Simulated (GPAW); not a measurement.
## Moving the functional in Mo2C

```cif
data_structure
_symmetry_space_group_name_H-M 'P-3m1'
_symmetry_Int_Tables_number 164
_cell_length_a 3.0560
_cell_length_b 3.0560
_cell_length_c 4.6390
_cell_angle_alpha 90.000
_cell_angle_beta 90.000
_cell_angle_gamma 120.000
_cell_volume 37.52
loop_
_atom_site_label
_atom_site_type_symbol
_atom_site_symmetry_multiplicity
_atom_site_Wyckoff_symbol
_atom_site_fract_x
_atom_site_fract_y
_atom_site_fract_z
_atom_site_occupancy
Mo1 Mo 2 d 0.66667 0.33333 0.75023 1
C1 C 1 b 0.00000 0.00000 0.50000 1
```

The cell comes from a database or a generator and needn't be the stable form of this composition.

Kept alike: task band structure; k mesh 8 × 8 × 5; occupations fermi-dirac, width 0.05 eV; no spin polarisation. Program: GPAW, potentials by row: the program's PAW data sets (release 1.2.1) made for this functional (LDA); PAW data sets generated for this functional (PBEsol); GPAW PAW data sets (gpaw-data 1.2.1) (r2SCAN), cutoff 800 eV. The mesh is that of the run's cell of 3 atoms. No spin-orbit coupling.

| functional | pressure (GPa) |
| --- | --- |
| LDA | -11.99 |
| PBEsol | -6.27 |
| r2SCAN | -0.35 |

Pressure is positive in compression; the values hold the error of the finite cutoff, so their zero can differ a little from the energy's minimum. For a metal such a mesh leaves the last digits unconverged.

The pressure runs from -11.99 (LDA) to -0.35 GPa (r2SCAN).

At this fixed cell, LDA and PBEsol both put Mo2C under tension and would shrink it, LDA more strongly, whereas r2SCAN leaves it close to mechanical balance. The equilibrium volume should therefore grow in the order LDA, PBEsol, r2SCAN. This follows the familiar overbinding of LDA: gradient corrections favour the more inhomogeneous density of a stretched lattice, and PBEsol applies them only gently, while r2SCAN also responds to the local bonding character through the kinetic-energy density. The pressures are sizeable probably because the lattice is stiff, with covalent Mo d–C p bonds reinforced by Mo–Mo d bonding, so that even a modest mismatch in volume costs considerable stress. The spread thus need not mean an equally dramatic disagreement about bond lengths. The small r2SCAN value of -0.35 GPa shows that this functional suits the chosen volume, not that it reproduces the measured one, nor that the axial ratio is relaxed, since stresses along and across the layers can cancel in the mean pressure.

Wall time of the runs with 3 atoms in the input: LDA band structure, 34 s on one thread of AMD EPYC 9R45 (Zen 5); PBEsol band structure, 79 s on one thread of Arm Neoverse V2; r2SCAN band structure, 3.9 min on one thread of Arm Neoverse V1. The times give a sense of scale, and aren't a controlled comparison. The hosts were shared, so the times are rough.
